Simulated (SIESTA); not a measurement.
SnSe:

```
Sn Se
1.0
     0.00000    3.01000    3.01000
     3.01000    0.00000    3.01000
     3.01000    3.01000    0.00000
Sn Se
1 1
Direct
  0.00000 0.00000 0.00000
  0.50000 0.50000 0.50000
```

Measurements of this composition are mostly on another form, of space group No. 62.

```yaml
Program: SIESTA 5.4.2
Task: single point
Functional: PBE
Potentials_or_basis: PseudoDojo 0.4 standard (PBE files)
Basis: DZP (energy shift 0.002 Ry)
Grid_cutoff: 500 Ry
Energy_shift: 0.002 Ry
k_mesh: 8 × 8 × 8
Occupations: fermi-dirac, width 0.05 eV
Spin: no spin polarisation
```

On this cell: pressure 3.3 GPa; largest force zero by symmetry; band gap on the k mesh 0.47 eV, direct.

The same run follows on a disturbed copy (atoms moved at random, drawn with an rms of 0.05 Å):

```xyz
2
Lattice="0.0000 3.0100 3.0100 3.0100 0.0000 3.0100 3.0100 3.0100 0.0000" Properties=species:S:1:pos:R:3 pbc="T T T"
Sn    0.0262   -0.0361   -0.0484
Se    3.0363    3.0100    3.0145
```

Question: What changes?

Answer: The energy moves by +0.8 meV/atom; pressure 3.4 GPa; largest force 0.059 eV/Å; band gap on the k mesh 0.46 eV, direct.

Forces in eV/Å, atoms in the order of the input:
```
Sn   0.000  0.032  0.048
Se   0.000 -0.032 -0.049
```

Stress tensor (GPa, compression positive):
```
3.36 0.03 0.03
0.03 3.39 0.05
0.03 0.05 3.45
```

Caveats: semicore shells carry a single zeta, which can move pressures by several GPa and volumes by a few percent; spin-orbit coupling is left out, which moves the levels of the heavy elements; the basis of atomic orbitals isn't converged, which shifts pressures, moduli and gaps.

A k mesh can miss the band edges.

Timing: of two timed runs behind this (PBE single point; inputs of 2 atoms), the shorter took 28 s of wall time and the longer 29 s, on one thread of Arm Neoverse V2. Launch command of the longer: `siesta SnSe.fdf > SnSe.out 2>&1`. The hosts were shared, so the times are rough.
